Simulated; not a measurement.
**ZrTiN2: phonons with PBEsol**

Crystal: ZrTiN2.

```
CELL_PARAMETERS angstrom
1.57391 0.90870 5.11815
-1.57391 0.90870 5.11815
0.00000 -1.81740 5.11815
ATOMIC_POSITIONS crystal
Zr 0.50000 0.50000 0.50000
Ti 0.00000 0.00000 0.00000
N 0.25633 0.25633 0.25633
N 0.74367 0.74367 0.74367
```

The cell comes from a database or a generator and needn't be the stable form of this composition.

```json
{"Program": "unnamed code", "Task": "phonons", "Functional": "PBEsol", "Potentials or basis": "built-in PAW", "Cutoff": "420 eV (not typed: the program's choice for these potentials)", "k mesh": "8 × 8 × 8", "Occupations": "fermi-dirac, width 0.05 eV", "Spin": "no spin polarisation"}
```

- Band gap on the k mesh: none (metal or under the smearing width)
- Highest phonon frequency at Γ: 513 cm⁻¹

Levels at points of the mesh, in eV from the Fermi level:
| k point | band 13 | band 14 | band 15 | band 16 | band 17 | band 18 | band 19 | band 20 | band 21 |
| --- | --- | --- | --- | --- | --- | --- | --- | --- | --- |
| (0.00, 0.00, 0.00) | -5.44 | -2.26 | -2.26 | -2.18 | -0.50 | -0.50 | -0.48 | 0.98 | 0.98 |
| (0.00, 0.00, -0.50) | -5.49 | -4.60 | -4.46 | -4.30 | -0.44 | -0.34 | 1.63 | 1.82 | 3.60 |
| (0.00, -0.50, 0.00) | -5.49 | -4.60 | -4.46 | -4.30 | -0.44 | -0.34 | 1.63 | 1.82 | 3.60 |
| (0.00, -0.50, -0.50) | -5.38 | -5.05 | -3.22 | -3.15 | -3.04 | 1.53 | 1.74 | 2.33 | 2.34 |
| (-0.50, -0.50, 0.00) | -5.38 | -5.05 | -3.22 | -3.15 | -3.04 | 1.53 | 1.74 | 2.33 | 2.34 |
| (-0.50, -0.50, -0.50) | -4.46 | -4.46 | -4.19 | -4.19 | 0.35 | 0.35 | 0.53 | 0.77 | 1.33 |

Phonon frequencies in cm⁻¹ (negative: imaginary):
```tsv
q point	frequencies
(0.000, 0.000, 0.000)	0 0 0 153 153 204 460 461 461 485 485 513
```

It took 96 s on 2 threads of Arm Neoverse V1 (shared host), peak memory 0.85 GiB.
